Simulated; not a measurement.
NiPt:

```
CELL_PARAMETERS angstrom
1.35360 0.78150 4.22965
-1.35360 0.78150 4.22965
0.00000 -1.56300 4.22965
ATOMIC_POSITIONS crystal
Pt 0.50000 0.50000 0.50000
Ni 0.00000 0.00000 0.00000
```

The cell comes from a database or a generator and needn't be the stable form of this composition.

Base run:

| Item | Value |
| --- | --- |
| Program | unnamed code |
| Functional | PBEsol |
| Potentials or basis | all-electron LAPW, scalar-relativistic |
| Cutoff | 289 eV (chosen from the basis error) |
| Basis error allowed | 0.001 eV/atom |
| k mesh | 11 × 11 × 11 |
| Occupations | fermi-dirac, width 0.05 eV |
| Spin | collinear spin, ferromagnetic start |
| Starting moments | [0.0, 1.0] μB |

Its results: band gap on the k mesh none (metal or under the smearing width); pressure -7.2 GPa; net moment 1.03 μB per cell; site moments Pt +0.25; Ni +0.82 μB.

**Question.** The run is repeated on the same cell with these changes: hubbard terms from none to Ni d U = 4 eV, Pt d U = 4 eV. What comes out?

**Answer.** Band gap on the k mesh none (metal or under the smearing width); pressure -0.2 GPa; net moment 1.18 μB per cell; site moments Pt +0.16; Ni +1.07 μB.

Caveats: the magnetic state may not be the lowest (some runs); U is the effective U less J, on atomic orbitals that reach past the spheres (some runs); the U is typed as a test and isn't derived for this compound (some runs).

Run times: of two timed runs behind this (inputs of 2 atoms), the shorter needed 78 s of wall time and the longer 2.5 min, on 2 threads of Arm Neoverse V1. Launch command: `dft run input.yaml --threads 2 --pin off --max-ram 6144MiB --backend cpu --events-out ev --progress --plain --runs-dir out`. The hosts were shared, so the times are rough. The program was a development build.
